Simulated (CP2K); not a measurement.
The system is HgS.

```
Hg S
1.0
     4.13778    0.00000    0.00000
     2.06889    3.58342    0.00000
     2.06889    1.19447    3.37848
Hg S
1 1
Direct
  0.00000 0.00000 0.00000
  0.75000 0.75000 0.75000
```

Measurements of this composition are mostly on another form, of space group No. 152.

Base run:

```yaml
Program: CP2K 2026.2
Functional: r2SCAN
Potentials_or_basis: POTENTIAL_UZH Hg GTH-PBE-q12, S GTH-PBE-q6; TZVP-MOLOPT-PBE-GTH basis
Density_cutoff: 9184 eV
k_mesh: 8 × 8 × 8
Occupations: fermi-dirac, width 0.05 eV
Spin: no spin polarisation
```

Its results: band gap on the k mesh none (metal or under the smearing width); pressure 1.6 GPa.

Problem. After a change of settings the same cell gave: band gap on the k mesh none (metal or under the smearing width); pressure 2.4 GPa. Which change was it?
A. functional from r2SCAN to LDA
B. functional from r2SCAN to PBE
C. functional from r2SCAN to BLYP
D. functional from r2SCAN to AM05

Solution. D.

Caveats: the potentials were made for another functional, which shifts forces and pressure; spin-orbit coupling is left out, which moves the levels of the heavy elements; the basis of atomic orbitals isn't converged, which shifts pressures, moduli and gaps.

Timing: 7 timed runs behind this (inputs of 2 atoms) took 34 to 73 s of wall time each (median 36 s), on one thread of Arm Neoverse V2. Among them: AM05 band structure, 34 s; LDA band structure, 34 s; PBE band structure, 35 s; BLYP band structure, 36 s; r2SCAN band structure, 73 s. This isn't a like-for-like benchmark. The hosts were shared with other jobs.
